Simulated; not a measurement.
**OsSb2: strain energy, fitted**

OsSb2, Pnnm, a = 5.918 Å, b = 6.649 Å, c = 3.188 Å. The structure is a COD entry; whether it is the stable form wasn't checked. The program: LDA, PAW, 420 eV, Γ-centred 6×6×12 mesh on 6 atoms, Gaussian smearing 0.02 eV; no spin polarisation. Series: biaxial strain in the a-b plane, c and atoms relaxed; x is the strain in per cent. y is the free energy over the unstrained cell, V0 = 20.905 Å³/atom.

| x (%) | y (meV/atom) |
| --- | --- |
| -6.0 | ? |
| -4.0 | 88.15 |
| -2.0 | 21.17 |
| 0.0 | 0.00 |
| 2.0 | 19.00 |
| 4.0 | 71.66 |
| 6.0 | 151.42 |

Task: Fit y = c2 x² + c3 x³ to the other rows, turn c2 into a modulus, and predict the missing energy.

Result: Least squares on the rows shown. y = 4.9914 x² − 0.13059 x³. In eV per unit strain² c2 is 49.91; M is the biaxial modulus (E = M V0 ε²): 49.91 × 160.2 / (20.905) = 383 GPa. At x = -6.0 the fit asked for gives 207.90 meV/atom. The run gave 203.37 meV/atom, so the fit is 4.53 meV/atom too high, 2.2 % of the span of the series, against an rms of 0.11 meV/atom on the fitted rows. The row lies outside the fitted range. With a term in x⁴ added, a fit to the same known rows predicts 207.02 meV/atom, no real gain. The records add, with no proof that it causes the miss: the gap is closed there and open in the run one row down.

Where the gap has closed, the smearing of 0.02 eV or less is narrow for a metal on this mesh. Spin–orbit coupling is left out, which can shift energies with elements as heavy as these.

Time and hardware: 13 of the runs behind this (inputs of 6 atoms) needed 46 s to 3.4 min of wall time each (median 2 min), on one thread of Arm Neoverse V1 or Intel Xeon Platinum 8488C (Sapphire Rapids). For example: LDA single point, 46 s; LDA cell relaxation (6 runs), 2.2 to 3.4 min each. The times give a sense of scale, and aren't a controlled comparison. The hosts were shared, so the times are rough. The program was a development build.
